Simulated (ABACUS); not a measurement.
## SnP under changes of volume

One of the cells (21.470 Å³/atom); the others are scaled copies at fixed shape and fractional positions:

```
Sn P
1.0
     0.00000    2.77934    2.77934
     2.77934    0.00000    2.77934
     2.77934    2.77934    0.00000
Sn P
1 1
Cartesian
  2.7793 2.7793 2.7793
  0.0000 0.0000 0.0000
```

The cell comes from a database or a generator and needn't be the stable form of this composition.

| Item | Value |
| --- | --- |
| Program | ABACUS 3.10.1 |
| Functional | PBE |
| Potentials or basis | PseudoDojo NC SR 0.4.1 PBE standard |
| Cutoff | 1361 eV |
| Density cutoff | 5442 eV |
| Basis | DZP LCAO (the cutoffs set its grid) |
| k mesh | 8 × 8 × 8 |
| Occupations | fermi-dirac, width 0.05 eV |
| Spin | no spin polarisation |

```csv
volume (Å³/atom),energy over the lowest point (meV/atom),pressure (GPa)
20.181,49.15,8.6
20.611,?,?
21.040,14.92,4.4
21.470,5.69,2.6
21.899,1.00,1.1
22.328,0.00,-0.3
22.758,2.39,-1.5
```

Task: What does the run at 20.611 Å³/atom give?

Result: Energy over the lowest point 29.16 meV/atom; pressure 6.4 GPa.

Worked out: A Birch-Murnaghan fit of order 3 (a polynomial in V^(-2/3)) to the other rows has its minimum at 22.23 Å³/atom with B0 = V·E''(V) = 66 GPa and B' = 6.3. It gives 29.11 meV/atom at 20.611 Å³/atom, against the run's 29.16, and -dE/dV = 6.3 GPa, against 6.4.

Energies are extrapolated to zero smearing.

Caveats: the atomic orbitals were generated for these runs and aren't a published set; the basis of atomic orbitals isn't converged, which shifts pressures, moduli and gaps.

Timing: 7 timed runs behind this (PBE equation of state; inputs of 2 atoms) took 3.4 to 4.5 s of wall time each (median 3.7 s), on 4 MPI ranks of AMD EPYC 7B13 (Zen 3). Launch command: `OMP_NUM_THREADS=1 mpirun -np 4 abacus > log`. The hosts were shared with other jobs.
